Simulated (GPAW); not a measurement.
# ZrS (Fm-3m) in GPAW: further runs, part 2 of 2

GPAW 26.7.0. Earlier steps stand in the parts before.

## Step 3: Relaxation of cell and atoms, PBEsol, target pressure 2 GPa, at which the enthalpy is minimised

run.py reads:

```python
from ase.filters import FrechetCellFilter
from ase.io import read, write
from ase.optimize import BFGS
from ase.units import GPa
from gpaw import GPAW, PW, setup_paths

setup_paths.insert(0, '.')

atoms = read('ZrS.xyz')

calc = GPAW(mode=PW(600),
            xc='PBEsol',
            kpts={'size': (9, 9, 9), 'gamma': True},
            occupations={'name': 'fermi-dirac', 'width': 0.05},
            nbands=19,
            convergence={'density': 1e-05, 'forces': 0.0001},
            maxiter=150,
            txt='gpaw.txt')
atoms.calc = calc
opt = BFGS(FrechetCellFilter(atoms, scalar_pressure=2 * GPa), trajectory='relax.traj', logfile='-')
done = opt.run(fmax=0.05, steps=60)
calc.write('gs.gpw')
write('result.traj', atoms)
print('Converged:', done)
print('Cell:', atoms.cell.cellpar().round(4))
print('Volume:', round(atoms.get_volume(), 4))
print(atoms.get_scaled_positions().round(5))
```

ZrS.xyz reads:

```xyz
2
Lattice="0.0000000000 2.6250000000 2.6250000000 2.6250000000 0.0000000000 2.6250000000 2.6250000000 2.6250000000 0.0000000000" Properties=species:S:1:pos:R:3 pbc="T T T"
Zr     0.0000000000      0.0000000000      0.0000000000
S      2.6250000000      2.6250000000      2.6250000000
```

Potentials or basis: PAW data sets generated in the run's folder for this functional, pw.

Started as:

```bash
> gpaw-setup -f PBEsol S Zr
> OMP_NUM_THREADS=1 python run.py
```

gpaw.txt:

```text
__  _  _
 | _ |_)|_||  |
 |__||  | ||/\| - 26.7.0

Input parameters:
  mode=PW(ecut=600.0),
  convergence={'density': 1e-05, 'forces': 0.0001},
  kpts=MonkhorstPack(size=(9, 9, 9), gamma=True),
  maxiter=150,
  nbands=19,
  occupations=Occupations(name='fermi-dirac', width=0.05),
  xc=XC(name='PBEsol')

Diagonalizing LCAO Hamiltonian
Converting LCAO to pw mode

               S

       Zr

Atoms  # Å, Bohr magnetons
|   | symbol |        x |        y |        z |    initial magnetic moments |
|---|--------|----------|----------|----------|-----------------------------|
| 0 |     Zr | 0.000000 | 0.000000 | 0.000000 | ( 0.0000,  0.0000,  0.0000) |
| 1 |      S | 2.625000 | 2.625000 | 2.625000 | ( 0.0000,  0.0000,  0.0000) |

Unit cell  # Å
| periodic |        x |        y |        z |  lengths |    angles |
|----------|----------|----------|----------|----------|-----------|
|      yes | 0.000000 | 2.625000 | 2.625000 | 3.712311 | 60.000000 |
|      yes | 2.625000 | 0.000000 | 2.625000 | 3.712311 | 60.000000 |
|      yes | 2.625000 | 2.625000 | 0.000000 | 3.712311 | 60.000000 |

Number of symmetries: 48
Symmetry operations  # r_c * U_cc + t_c -> r_c
|    | kind |            matrix            |
|----|------|------------------------------|
|  0 |  σ   |  1, 0, 0,  1, 0,-1,  1,-1, 0 |
|  1 |  C2  |  1, 0, 0,  1,-1, 0,  1, 0,-1 |
|  2 |  E   |  1, 0, 0,  0, 1, 0,  0, 0, 1 |
|  3 |  σ   |  1, 0, 0,  0, 0, 1,  0, 1, 0 |
|  4 |  C4  |  1, 0,-1,  1, 0, 0,  1,-1, 0 |
|  5 |  S6  |  1, 0,-1,  1,-1, 0,  1, 0, 0 |
|  6 |  σ   |  1, 0,-1,  0, 1,-1,  0, 0,-1 |
|  7 |  C3  |  1, 0,-1,  0, 0,-1,  0, 1,-1 |
|  8 |  S6  |  1,-1, 0,  1, 0, 0,  1, 0,-1 |
[... 173 lines left out ...]
SCF iterations
|iter     | |      energy | eigst |  dens |force |
|---------|-|-------------|-------|-------|------|
|iter:   1| |  -15.467590 | +0.34 |       |      |
|iter:   2| |  -15.453733 | -1.74 | -1.37 |      |
|iter:   3| |  -15.367094 | -1.96 | -1.42 |      |
|iter:   4| |  -15.369211 | -3.39 | -1.93 |      |
|iter:   5| |  -15.370293c| -4.09 | -2.24 |      |
|iter:   6| |  -15.370315c| -5.46 | -3.19 |      |
|iter:   7| |  -15.370316c| -7.07 | -4.11 |      |
|iter:   8| |  -15.370316c| -8.02c| -4.52 |      |
|iter:   9| |  -15.370316c| -9.32c| -5.94c|      |
|iter:  10| |  -15.370316c|-10.13c| -6.38c|-24.31c|

Converged in 10 steps
Energy contributions relative to reference atoms: (reference = -108678.050210)

Energy contributions:
  Kinetic:           4.734442
  Coulomb:          -5.169534
  Zero:              0.386256
  External:          0.000000
  Xc:              -15.315525
  Entropy:          -0.011911
  Spinorbit:         0.000000
  ----------------------------
  Free energy:     -15.376272
  Extrapolated:    -15.370316
[... 24 lines left out ...]
No gap
No difference between direct/indirect transitions

Stress tensor  # eV/Ang^3
|        x |         y |         z |
|----------|-----------|-----------|
| 0.043791 |  0.000000 |  0.000000 |
| 0.000000 |  0.043791 | -0.000000 |
| 0.000000 | -0.000000 |  0.043791 |

Forces  # eV/Ang
|       x |       y |        z |
|---------|---------|----------|
| 0.00000 | 0.00000 | -0.00000 |  # Zr   0
| 0.00000 | 0.00000 |  0.00000 |  # S    1

Interpolating wave functions to new cell

               S

       Zr

Atoms  # Å, Bohr magnetons
|   | symbol |        x |         y |         z |    initial magnetic moments |
|---|--------|----------|-----------|-----------|-----------------------------|
| 0 |     Zr | 0.000000 | -0.000000 | -0.000000 | ( 0.0000,  0.0000,  0.0000) |
| 1 |      S | 2.605984 |  2.605984 |  2.605984 | ( 0.0000,  0.0000,  0.0000) |

Unit cell  # Å
| periodic |         x |        y |        z |  lengths |    angles |
|----------|-----------|----------|----------|----------|-----------|
|      yes | -0.000000 | 2.605984 | 2.605984 | 3.685418 | 60.000000 |
|      yes |  2.605984 | 0.000000 | 2.605984 | 3.685418 | 60.000000 |
|      yes |  2.605984 | 2.605984 | 0.000000 | 3.685418 | 60.000000 |

Number of symmetries: 48
Symmetry operations  # r_c * U_cc + t_c -> r_c
|    | kind |            matrix            |
|----|------|------------------------------|
|  0 |  σ   |  1, 0, 0,  1, 0,-1,  1,-1, 0 |
|  1 |  C2  |  1, 0, 0,  1,-1, 0,  1, 0,-1 |
|  2 |  E   |  1, 0, 0,  0, 1, 0,  0, 0, 1 |
|  3 |  σ   |  1, 0, 0,  0, 0, 1,  0, 1, 0 |
|  4 |  C4  |  1, 0,-1,  1, 0, 0,  1,-1, 0 |
|  5 |  S6  |  1, 0,-1,  1,-1, 0,  1, 0, 0 |
|  6 |  σ   |  1, 0,-1,  0, 1,-1,  0, 0,-1 |
|  7 |  C3  |  1, 0,-1,  0, 0,-1,  0, 1,-1 |
|  8 |  S6  |  1,-1, 0,  1, 0, 0,  1, 0,-1 |
[... 225 lines left out ...]
No gap
No difference between direct/indirect transitions

Stress tensor  # eV/Ang^3
|         x |         y |        z |
|-----------|-----------|----------|
|  0.027012 | -0.000000 | 0.000000 |
| -0.000000 |  0.027012 | 0.000000 |
|  0.000000 |  0.000000 | 0.027012 |

Forces  # eV/Ang
|        x |       y |       z |
|----------|---------|---------|
|  0.00000 | 0.00000 | 0.00000 |  # Zr   0
| -0.00000 | 0.00000 | 0.00000 |  # S    1

Interpolating wave functions to new cell

               S

       Zr

Atoms  # Å, Bohr magnetons
|   | symbol |        x |        y |        z |    initial magnetic moments |
|---|--------|----------|----------|----------|-----------------------------|
| 0 |     Zr | 0.000000 | 0.000000 | 0.000000 | ( 0.0000,  0.0000,  0.0000) |
| 1 |      S | 2.564785 | 2.564785 | 2.564785 | ( 0.0000,  0.0000,  0.0000) |

Unit cell  # Å
| periodic |         x |         y |         z |  lengths |    angles |
|----------|-----------|-----------|-----------|----------|-----------|
|      yes | -0.000000 |  2.564785 |  2.564785 | 3.627154 | 60.000000 |
|      yes |  2.564785 | -0.000000 |  2.564785 | 3.627154 | 60.000000 |
|      yes |  2.564785 |  2.564785 | -0.000000 | 3.627154 | 60.000000 |

Number of symmetries: 48
Symmetry operations  # r_c * U_cc + t_c -> r_c
|    | kind |            matrix            |
|----|------|------------------------------|
|  0 |  σ   |  1, 0, 0,  1, 0,-1,  1,-1, 0 |
|  1 |  C2  |  1, 0, 0,  1,-1, 0,  1, 0,-1 |
|  2 |  E   |  1, 0, 0,  0, 1, 0,  0, 0, 1 |
|  3 |  σ   |  1, 0, 0,  0, 0, 1,  0, 1, 0 |
|  4 |  C4  |  1, 0,-1,  1, 0, 0,  1,-1, 0 |
|  5 |  S6  |  1, 0,-1,  1,-1, 0,  1, 0, 0 |
|  6 |  σ   |  1, 0,-1,  0, 1,-1,  0, 0,-1 |
|  7 |  C3  |  1, 0,-1,  0, 0,-1,  0, 1,-1 |
|  8 |  S6  |  1,-1, 0,  1, 0, 0,  1, 0,-1 |
[... 225 lines left out ...]
No gap
No difference between direct/indirect transitions

Stress tensor  # eV/Ang^3
|         x |         y |         z |
|-----------|-----------|-----------|
| -0.016204 | -0.000000 |  0.000000 |
| -0.000000 | -0.016204 |  0.000000 |
|  0.000000 |  0.000000 | -0.016204 |

Forces  # eV/Ang
|        x |        y |        z |
|----------|----------|----------|
| -0.00000 | -0.00000 |  0.00000 |  # Zr   0
| -0.00000 |  0.00000 | -0.00000 |  # S    1

Interpolating wave functions to new cell

               S

       Zr

Atoms  # Å, Bohr magnetons
|   | symbol |         x |        y |        z |    initial magnetic moments |
|---|--------|-----------|----------|----------|-----------------------------|
| 0 |     Zr | -0.000000 | 0.000000 | 0.000000 | ( 0.0000,  0.0000,  0.0000) |
| 1 |      S |  2.568156 | 2.568156 | 2.568156 | ( 0.0000,  0.0000,  0.0000) |

Unit cell  # Å
| periodic |         x |         y |         z |  lengths |    angles |
|----------|-----------|-----------|-----------|----------|-----------|
|      yes | -0.000000 |  2.568156 |  2.568156 | 3.631921 | 60.000000 |
|      yes |  2.568156 | -0.000000 |  2.568156 | 3.631921 | 60.000000 |
|      yes |  2.568156 |  2.568156 | -0.000000 | 3.631921 | 60.000000 |

Number of symmetries: 48
Symmetry operations  # r_c * U_cc + t_c -> r_c
|    | kind |            matrix            |
|----|------|------------------------------|
|  0 |  σ   |  1, 0, 0,  1, 0,-1,  1,-1, 0 |
|  1 |  C2  |  1, 0, 0,  1,-1, 0,  1, 0,-1 |
|  2 |  E   |  1, 0, 0,  0, 1, 0,  0, 0, 1 |
|  3 |  σ   |  1, 0, 0,  0, 0, 1,  0, 1, 0 |
|  4 |  C4  |  1, 0,-1,  1, 0, 0,  1,-1, 0 |
|  5 |  S6  |  1, 0,-1,  1,-1, 0,  1, 0, 0 |
|  6 |  σ   |  1, 0,-1,  0, 1,-1,  0, 0,-1 |
|  7 |  C3  |  1, 0,-1,  0, 0,-1,  0, 1,-1 |
|  8 |  S6  |  1,-1, 0,  1, 0, 0,  1, 0,-1 |
[... 223 lines left out ...]
No gap
No difference between direct/indirect transitions

Stress tensor  # eV/Ang^3
|         x |         y |         z |
|-----------|-----------|-----------|
| -0.012284 | -0.000000 | -0.000000 |
| -0.000000 | -0.012284 | -0.000000 |
| -0.000000 | -0.000000 | -0.012284 |

Forces  # eV/Ang
|        x |       y |        z |
|----------|---------|----------|
| -0.00000 | 0.00000 |  0.00000 |  # Zr   0
| -0.00000 | 0.00000 | -0.00000 |  # S    1

# Writing to gs.gpw (mode='')
```

What came out:

```
Free energy                                            : -15.4144 eV
Relaxed volume                                         : 16.94 Å³/atom
Relaxed cell                                           : a = 3.632 Å, b = 3.632 Å, c = 3.632 Å, α = 60.00°, β = 60.00°, γ = 60.00°
Space group after relaxing (to 0.05 Å)                 : Fm-3m (No. 225)
Energy change on relaxing (the enthalpy is what falls) : -19.4 meV/atom
Ionic steps                                            : 4
Pressure after relaxing                                : 2.0 GPa
Band gap on the k mesh                                 : none (metal or under the smearing width)
```

Step by step:
```tsv
step	energy change (eV)	largest force (eV/Å)	pressure (GPa)	volume (Å³)
1	0.0000	0.0000	-7.02	36.18
2	-0.0273	0.0000	-4.33	35.40
3	-0.0368	0.0000	2.60	33.74
4	-0.0388	0.0000	1.97	33.88
```

Final structure:
```
Zr S
1.0
     0.00000    2.56816    2.56816
     2.56816    0.00000    2.56816
     2.56816    2.56816    0.00000
Zr S
1 1
Direct
  0.00000 0.00000 0.00000
  0.50000 0.50000 0.50000
```

Caveat: the real-space grid changes only in steps as the cell moves.
